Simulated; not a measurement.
How much do the gradients of CsLiH₄N₂ depend on the method?

Cell: a computed structure from the Materials Project (it need not be an observed phase), taken as it stands.

Space group P6_222 (No. 180); a = 6.5028, c = 8.5108 Å, γ = 120.00°.

```csv
site,Wyckoff,site symmetry,x,y,z
Cs,3d,222,0.5000,0.0000,0.5000
Li,3a,222,0.0000,0.0000,0.0000
H,12k,1,0.0882,0.6941,0.7880
N,6j,..2,0.8594,0.7188,0.5000
```

One atom of each set is listed.

First run. Method: Kohn–Sham DFT, PBE, plane waves and PAW, scalar-relativistic, 420 eV cutoff, Γ-centred 5×5×4 k-points, Fermi–Dirac smearing 0.02 eV.

| site | V_zz (10²¹ V/m²) | η |
| --- | --- | --- |
| Cs | 10.66 | 0.24 |
| Li | 0.16 | 0.50 |
| H | 3.80 | 0.12 |
| N | -7.24 | 0.79 |

Second run. The same atoms and settings, except that the functional is r2SCAN and the cutoff is 500 eV.

Question: Given the first result, estimate the second.

Answer: 

```csv
site,V_zz,η,change of V_zz
Cs,11.03,0.23,+0.37
Li,0.17,0.45,+0.01
H,3.78,0.12,-0.02
N,-7.70,0.76,-0.46
```

The largest change of V_zz is on N, from -7.24 to -7.70. In per cent, |V_zz| changes by +3 on Cs, -1 on H, +6 on N (all sites that start above 0.5).

Without spin–orbit coupling (the program notes it for Cs) the gradients can shift by some per cent, and by up to a factor of two, as the program warns. With these PAW files V_zz is typically within 2 to 3 % of all-electron values, but misses above 10 % occur on Li.

Timing: of two timed runs behind this (inputs of 24 atoms), the shorter took 46 s of wall time and the longer 99 s, on one thread of Arm Neoverse V1. Launch command: `dft run input.yaml --threads 1 --pin off --max-ram 2560MiB --backend cpu --events-out ev --progress --plain --runs-dir out`. The hosts were shared with other jobs. The program was a development build.
